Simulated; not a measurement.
**A plane-wave run on MgIn₂S₄**

Input file of the program:

```yaml
crystal:
  lattice:
    - [0.0, 5.354586, 5.354586]
    - [5.354586, 0.0, 5.354586]
    - [5.354586, 5.354586, 0.0]
  atoms:
    - { symbol: Mg, position: [0.0, 0.0, 0.0] }
    - { symbol: Mg, position: [0.25, 0.25, 0.25] }
    - { symbol: In, position: [0.625, 0.625, 0.625] }
    - { symbol: In, position: [0.125, 0.625, 0.625] }
    - { symbol: In, position: [0.625, 0.625, 0.125] }
    - { symbol: In, position: [0.625, 0.125, 0.625] }
    - { symbol: S, position: [0.384, 0.384, 0.384] }
    - { symbol: S, position: [0.402, 0.866, 0.866] }
    - { symbol: S, position: [0.384, 0.384, 0.848] }
    - { symbol: S, position: [0.866, 0.402, 0.866] }
    - { symbol: S, position: [0.848, 0.384, 0.384] }
    - { symbol: S, position: [0.866, 0.866, 0.866] }
    - { symbol: S, position: [0.384, 0.848, 0.384] }
    - { symbol: S, position: [0.866, 0.866, 0.402] }
  symmetry: { tolerance: 0.0003 }
kpoints:
  mp_grid: { grid: [4, 4, 4], shift: [0, 0, 0] }
  band_path:
    path:
      - [0.0, 0.0, 0.0]
      - [0.5, 0.0, 0.5]
      - [0.625, 0.25, 0.625]
      - [0.375, 0.375, 0.75]
      - [0.0, 0.0, 0.0]
      - [0.5, 0.5, 0.5]
      - [0.5, 0.25, 0.75]
      - [0.5, 0.0, 0.5]
    npoints: 10
magnetization:
  spin_polarized: false
scf:
  occupations: { method: fermi_dirac }
  lower_state_search: "off"
  max_iter: 200
hamiltonian:
  pseudopotentials: { kind: paw }
  xc: r2scan
basis:
  ecutwfc: 500
  fft_grid_basis: typed
output:
  forces: true
  stress: true
  eigenvalues: true
  bader: true
  populations: true
  elf: true
  write_potential: true
  volumetric_format: npy
  dos:
    e_range: [-12, 8]
    de: 0.05
    projected: { site_lists: { In: [In], Mg: [Mg], S: [S] } }
checkpoint:
  read: saved_state
```

Command:

```sh
dft run input.yaml --threads 1 --pin off --max-ram 2560MiB --backend cpu --events-out ev --progress --plain --runs-dir out
```

The run starts from an earlier solution of this cell. 

Output (shortened):

```
SCF iter   1: F=-33561.0894 eV  Δρ=5.36e-4  dr2=4.13e-4  dr2_τ=3.80e-4
SCF iter   2: F=-33561.0896 eV  Δρ=2.87e-4  dr2=1.14e-4  dr2_τ=5.42e-5
SCF iter   3: F=-33561.0896 eV  Δρ=3.47e-5  dr2=5.39e-6  dr2_τ=3.10e-7
SCF iter   4: F=-33561.0898 eV  Δρ=1.26e-5  dr2=2.32e-7  dr2_τ=1.06e-7
SCF iter   5: F=-33561.0898 eV  Δρ=1.32e-6  dr2=6.79e-9  dr2_τ=8.39e-10
Free energy (F): -33561.0898 eV
Harris-Foulkes:  -33561.0898 eV  (|F-HF|=4.57e-9)
Internal energy: -33561.0898 eV  (E = F + TS)
E sigma→0 (E₀):  -33561.0898 eV
Entropy (-TS):    0.0000 eV (-0.001 meV/atom)
Fermi energy:    7.1677 eV
--- Per-component energies (eV) ---
  E_band       = -976.3865
  E_kinetic    = 1991.4981
  E_local      = -9829.7425  (includes V_loc(G=0)·N_el)
  E_nonlocal   = 1899.2647
  E_hartree    = 3780.1281
  E_xc         = -1592.3727
  E_vxc        = -1260.2932  (∫ρ·V_xc dr)
  E_paw        = -22224.5563  (= ΣΔE_a)
  E_vpaw       = -1405.7603  (= ΣTr[D̂ρ^β])
  E_aug_tail   = 0.0000  (compensation charges beyond the density's cutoff)
  E_vtau       = 68.3950  (kinetic-family band-sum trace: ∫τ·v_τ [+ j·A + Jᵃ·Aᵃ] dr)
  E_ewald      = -7588.2410
  E_core_change = 2.9316  (= ΣΔE_core)
  E_smearing   =  0.0000  (= −TS)
--- Forces (eV/Å), atoms counted from 1 ---
  atom   1  Mg     0.0000     0.0000     0.0000
  atom   2  Mg     0.0000     0.0000     0.0000
  atom   3  In     0.0000     0.0000     0.0000
  atom   4  In     0.0000     0.0000     0.0000
  atom   5  In     0.0000     0.0000     0.0000
  atom   6  In     0.0000     0.0000     0.0000
  atom   7  S     -0.3979    -0.3979    -0.3979
  atom   8  S      0.3979    -0.3979    -0.3979
  atom   9  S      0.3979     0.3979    -0.3979
  atom  10  S     -0.3979     0.3979    -0.3979
  atom  11  S     -0.3979     0.3979     0.3979
  atom  12  S      0.3979     0.3979     0.3979
  atom  13  S      0.3979    -0.3979     0.3979
  atom  14  S     -0.3979    -0.3979     0.3979
--- Stress (GPa, compression-positive) ---
        2.9428       0.0000       0.0000
        0.0000       2.9428       0.0000
        0.0000       0.0000       2.9428
  P = ⅓ Tr σ = 2.9428 GPa (29.428 kbar)
--- Löwdin populations: 14 sites ---
  site symbol       q [e]
     0     Mg      8.5341
     1     Mg      8.5341
     2     In     12.4240
     3     In     12.4240
     4     In     12.4240
     5     In     12.4240
     6      S      6.5885
     7      S      6.5885
     8      S      6.5885
     9      S      6.5885
    10      S      6.5885
    11      S      6.5885
    12      S      6.5885
    13      S      6.5885
  spilling = 0.0044 (of n_electrons = 120.0000)
--- Bader charges: 14 sites ---
  site symbol  charge [e]  shift [e]
     0     Mg      1.6823     0.0017
     1     Mg      1.6823     0.0017
     2     In      1.4921     0.0032
     3     In      1.4921     0.0032
     4     In      1.4921     0.0032
     5     In      1.4921     0.0032
     6      S     -1.1666     0.0012
     7      S     -1.1666     0.0011
     8      S     -1.1666     0.0011
     9      S     -1.1666     0.0011
    10      S     -1.1666     0.0011
    11      S     -1.1666     0.0012
    12      S     -1.1666     0.0011
    13      S     -1.1666     0.0011
```

Absolute energies hang on the potentials; compare differences alone.

Origin: a database entry at a rescaled volume.

Run time, from a saved density: 2.2 min on 1 thread of Intel(R) Xeon(R) 6975P-C (Granite Rapids) (shared host), peak memory 1.8 GiB.
